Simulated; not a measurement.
Write a Python script for the program through its Python package that makes the levels without and with spin-orbit coupling of ScAs, space group Fm-3m. Settings (first run): PBEsol, PAW, the default cutoff (420 eV here), 10×10×10 k-points, cold smearing of 0.1 eV.

```cif
data_structure
_symmetry_space_group_name_H-M 'P 1'
_symmetry_Int_Tables_number 1
_cell_length_a 3.8636
_cell_length_b 3.8636
_cell_length_c 3.8636
_cell_angle_alpha 60.000
_cell_angle_beta 60.000
_cell_angle_gamma 60.000
_cell_volume 40.78
loop_
_atom_site_label
_atom_site_type_symbol
_atom_site_fract_x
_atom_site_fract_y
_atom_site_fract_z
_atom_site_occupancy
Sc1 Sc 0.00000 0.00000 0.00000 1
As1 As 0.50000 0.50000 0.50000 1
```

Script `soc_scas.py`:
```python
"""What spin-orbit coupling does to the bands of ScAs."""

import logging
import sys
import warnings

import dft

logging.basicConfig(stream=sys.stdout, format="[%(levelname)s] %(message)s")
logger = logging.getLogger("calc")
logger.setLevel(logging.INFO)

warnings.simplefilter("ignore", dft.DeckWarning)

lattice = dft.Lattice.of(
    (0.0, 2.732, 2.732),
    (2.732, 0.0, 2.732),
    (2.732, 2.732, 0.0),
)
sites = [
    ("Sc", (0.0, 0.0, 0.0)),
    ("As", (0.5, 0.5, 0.5)),
]
cell = dft.Crystal(lattice=lattice)
for symbol, position in sites:
    cell = cell.atom(symbol, position)

job = cell.calculation().occupations("cold", width=0.1).kpoints(10).functional("pbesol").band_table()
for label, variant in (("scalar-relativistic", job), ("spin-orbit", job.spin(soc=True))):
    summary = variant.run(threads=1).report
    zero = summary["band_edges_ev"][0] if summary.get("band_edges_ev") else summary["fermi_energy_ev"]
    near = [round(e - zero, 3) for e in summary["eigenvalues_ev"][0] if abs(e - zero) < 3]
    print(label)
    print("  band edges (eV):", [round(e, 3) for e in summary.get("band_edges_ev") or []] or "none reported")
    print("  levels at k =", summary["kpoints_frac"][0], "within 3 eV of the zero:", near)
```

```console
$ python soc_scas.py
scalar-relativistic
  band edges (eV): none reported
  levels at k = [0.0, 0.0, 0.0] within 3 eV of the zero: [0.869, 0.869, 0.869, 0.913, 0.913, 0.913, 1.374]
spin-orbit
  band edges (eV): none reported
  levels at k = [0.0, 0.0, 0.0] within 3 eV of the zero: [0.625, 0.625, 0.912, 0.912, 0.912, 0.912, 0.929, 0.929, 0.997, 0.997, 0.997, 0.997, 1.379, 1.379]
```

What to keep in mind:
- The computed bands are complete only to about 1.4 eV above the Fermi level.
- The starting cell is as deposited in a crystallographic database; the results hold for this polymorph, which needn't be the stable one.
- Levels are Kohn-Sham eigenvalues on this mesh.
- With spin-orbit coupling each level holds one electron and, with inversion or at time-reversal points, comes in pairs; a window in energy can cut a split set.
- Run time: 9.6 s on 1 thread of Arm Neoverse V2, with other jobs on the host, peak memory 0.56 GiB.
